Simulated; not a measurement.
## Li₂O: energy along a strain

Li₂O, Fm-3m, a = 4.619 Å (as given, not relaxed at this level: -2.5 GPa). The program: r2SCAN, PAW, 500 eV, Γ-centred 8×8×8 mesh on 3 atoms, Gaussian smearing 0.05 eV; no spin polarisation. Cell vectors (Å): 0.000 2.309 2.309; 2.309 0.000 2.309; 2.309 2.309 0.000. The cell is strained by x per cent times the pattern (0 0 0 1 0 0) in the order xx yy zz yz xz xy (engineering shears), with fractional coordinates held. y is the free energy over the start, V0 = 8.212 Å³/atom. Symmetry makes y even in x. Points with a strain past 8.5 % were computed too (2) and aren't used here.

| x (%) | y (meV/atom) |
| --- | --- |
| -5.00 | 3.62 |
| 0.00 | 0.00 |
| 2.50 | 0.91 |
| 3.75 | ? |
| 6.25 | 5.67 |
| 7.50 | 8.18 |

Task: Fit y = c2 x² + c4 x⁴ to the other rows, get the stiffness along the pattern, and predict the missing energy.

Result: Least squares on the rows shown. y = 0.1445 x² + 1.610×10⁻⁵ x⁴. The clamped-ion stiffness p·C·p = 2 × 1.445 eV × 160.2 / 8.212 Å³ = 56 GPa, which is C44 in these axes (second derivative at the start, which stands under stress). At x = 3.75 the fit asked for gives 2.04 meV/atom. The run gave 2.03 meV/atom, so the fit is 0.01 meV/atom too high, a small miss on the scale of the series.

Run times: 8 of the runs behind this (r2SCAN single point; inputs of 3 atoms) took 1.5 to 7.5 s of wall time each (median 5.4 s), on one thread of Arm Neoverse V1 (where recorded). Launch command of the longest: `dft run input.yaml --threads 1 --pin off --max-ram 1228MiB --backend cpu --events-out ev --progress --plain --runs-dir out`. Some hosts were shared, and the program was a development build.
